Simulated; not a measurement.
**Ti4Pb2O9F2: do the settings matter for the field gradients?**

Cell: a computed structure from the Materials Project (it need not be an observed phase).

Space group C2/m (No. 12); a = 15.0237, b = 3.8435, c = 10.4960 Å, β = 133.53°.

```csv
site,Wyckoff,site symmetry,x,y,z
Ti1,4i,m,0.3420,0.0000,0.7732
Ti3,4i,m,0.3786,0.0000,0.4530
Pb,4i,m,0.9153,0.0000,0.1637
O7,4i,m,0.8019,0.0000,0.7549
O9,4i,m,0.1483,0.0000,0.5680
O11,2b,2/m,0.5000,0.0000,0.0000
O12,4i,m,0.5628,0.0000,0.6616
O14,4i,m,0.3845,0.0000,0.6521
F,4i,m,0.2877,0.0000,0.9382
```

One atom of each set is listed; the run and its k-mesh use a cell of 17 atoms with edges of 7.75, 7.75, 10.50 Å.

Reference run. All values are calculated (DFT, PBE, plane waves and PAW, scalar-relativistic, 420 eV cutoff, Γ-centred 6×6×3 k-points, Fermi–Dirac smearing 0.02 eV), not measured.

Question: The input is changed as follows: `hamiltonian.hubbard`: not typed → {sites: [{species: Ti, l: d, u_eff: 1.0}], double_counting: fll}; `scf.mixing.preconditioner`: not typed → none. What happens to V_zz (10²¹ V/m²) and η?

Answer: 

```tsv
site	V_zz reference	η reference	V_zz changed	η changed
Ti1	1.26	0.84	1.26	0.84
Ti3	1.31	0.70	1.33	0.68
Pb	8.34	1.00	8.41	0.98
O7	2.40	0.95	2.46	1.00
O9	-2.93	0.04	-3.11	0.12
O11	-2.45	0.13	-2.43	0.37
O12	-1.75	0.64	-1.59	0.58
O14	1.48	0.48	1.73	0.35
F	2.83	0.49	2.83	0.50
```

The largest change of V_zz is on O14, from 1.48 to 1.73. In per cent, |V_zz| changes by 0 to +2 on Ti, +1 on Pb, -9 to +17 on O, 0 on F (all sites that start above 0.5). Where |V_zz| stays above 0.1, η moves most on O11, from 0.13 to 0.37. SCF iterations: 10 and 19.

On the reference run: Spin–orbit coupling is left out, which by the program's warning shifts gradients at and beside heavy atoms such as Pb by some per cent, and by up to a factor of two.

Timing: of two timed runs behind this (inputs of 17 atoms), the shorter took 36 s of wall time and the longer 1.9 min, on one thread of Intel Xeon 6975P-C (Granite Rapids). Launch command: `dft run input.yaml --threads 1 --pin off --max-ram 2560MiB --backend cpu --events-out ev --progress --plain --runs-dir out`. The hosts were shared, so the times are rough. The program was a development build.
